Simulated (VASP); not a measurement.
Wanted: the native input for a VASP 6.6.1 run.

- Task: relaxation of cell and atoms
- Functional: PBEsol
- Potentials or basis: VASP PAW PBE potentials, release 64 (Nb_sv, B)
- Cutoff: 520 eV
- k mesh: 15 × 15 × 12
- Occupations: gaussian, width 0.1 eV
- Spin: no spin polarisation
- Further INCAR settings: ALGO = Normal; EDIFF = 1e-07; IBRION = 2; EDIFFG = -0.002; NSW = 80; ISIF = 3

The structure of NbB2 lies in POSCAR:

```
NbB2                                    
1.0
    3.0946354329      0.0000000000      0.0000000000
   -1.5473177164      2.6800329043     -0.0000000000
   -0.0000000000      0.0000000000      3.2889894192
  Nb              B             
     1     2
Direct
     0.0000000000000000    1.0000000000000000    0.0000000000000000
     0.3333333300000021    0.6666666699999979    0.5000000000000000
     0.6666666699999979    0.3333333300000021    0.5000000000000000
```

The input as run:

INCAR

```
SYSTEM = NbB2
PREC     = Accurate       ! precision mode
ENCUT    = 520            ! plane-wave cutoff, eV
EDIFF    = 1E-7           ! SCF threshold, eV
ISMEAR   = 0              ! smearing method
SIGMA    = 0.1            ! smearing width, eV
LREAL    = .FALSE.        ! projectors in reciprocal space
LASPH    = .TRUE.         ! aspherical terms in the spheres
NELM     = 60             ! most SCF steps
ALGO     = Normal         ! electronic algorithm
ISIF     = 3              ! what is computed and relaxed
LWAVE    = .FALSE.        ! write WAVECAR
LCHARG   = .FALSE.        ! write CHGCAR
GGA      = PS             ! functional
IBRION   = 2              ! ionic algorithm
NSW      = 80             ! ionic steps
EDIFFG   = -0.002         ! ionic threshold
KPAR     = 4
```

KPOINTS

```
regular mesh
0
G
  15 15 12
  0 0 0
```

Potentials or basis: VASP PAW PBE potentials, release 64 (Nb_sv, B).

The run is started by

```console
$ cat potpaw_PBE.64/Nb_sv/POTCAR potpaw_PBE.64/B/POTCAR > POTCAR
$ mpirun -np 4 vasp_std > vasp.out
```

Results of the run:

| Property | Result |
| --- | --- |
| Pressure after relaxing | 0.0 GPa |
| Band gap on the k mesh | none (metal or under the smearing width) |

Caveat: the relaxation stopped at its first step, so nothing moved; the PAW data sets were made with another functional, which shifts forces and pressure a little.

Wall time 6.6 s on 4 MPI ranks on Intel(R) Xeon(R) 6975P-C (Granite Rapids) (shared host), peak memory 0.18 GiB a rank.
